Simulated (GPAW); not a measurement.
MnS:

```
Mn S
1.0
     0.00000    2.60450    2.60450
     2.60450    0.00000    2.60450
     2.60450    2.60450    0.00000
Mn S
1 1
Direct
  0.00000 0.00000 0.00000
  0.50000 0.50000 0.50000
```

* Program: GPAW 26.7.0
* Task: relaxation of cell and atoms
* Functional: LDA
* Potentials or basis: the program's PAW data sets (release 1.2.1) made for this functional
* Cutoff: 600 eV
* Basis: pw
* k mesh: 9 × 9 × 9
* Occupations: fermi-dirac, width 0.05 eV
* Spin: collinear spin, ferromagnetic start
* Starting moments: [4.0, 0.0] μB

At the start: pressure -11.7 GPa; volume 17.67 Å³/atom.

**Question.** How do energy, volume and symmetry change on relaxing?

**Answer.** Over 6 steps the energy falls by 175.2 meV/atom and the volume is 13.90 Å³/atom (-21.3 %); space group Fm-3m (No. 225, to 0.05 Å); moment 3.60 μB per cell.

The path:
```tsv
step	energy change (eV)	largest force (eV/Å)	pressure (GPa)	volume (Å³)
1	0.0000	0.0000	-11.67	35.33
2	-0.0675	0.0000	-11.04	34.37
3	-0.2919	0.0000	5.69	25.46
4	-0.3503	0.0000	0.45	27.67
5	-0.3504	0.0000	-0.27	27.88
6	-0.3505	0.0000	-0.01	27.80
```

Final structure:
```yaml
crystal:
  lattice:
    - [0.00000, 2.40445, 2.40445]
    - [2.40445, 0.00000, 2.40445]
    - [2.40445, 2.40445, 0.00000]
  atoms:
    - { symbol: Mn, position: [0.00000, 0.00000, 0.00000] }
    - { symbol: S, position: [0.50000, 0.50000, 0.50000] }
```

Caveat: each step starts from the last one's moments, so a moment once lost doesn't come back; the real-space grid changes only in steps as the cell moves; the volume moved by over 15 % at a fixed basis, so the end points are rough; the volume moved by -21 % from the deposited cell, more than functionals usually miss; a cell with one magnetic atom can't hold antiferromagnetic order, which such compounds often take.

Cost: the LDA cell relaxation behind this (2 atoms in its input) took 3.1 min (wall time) on one thread of Arm Neoverse V1. The host was shared with other jobs.
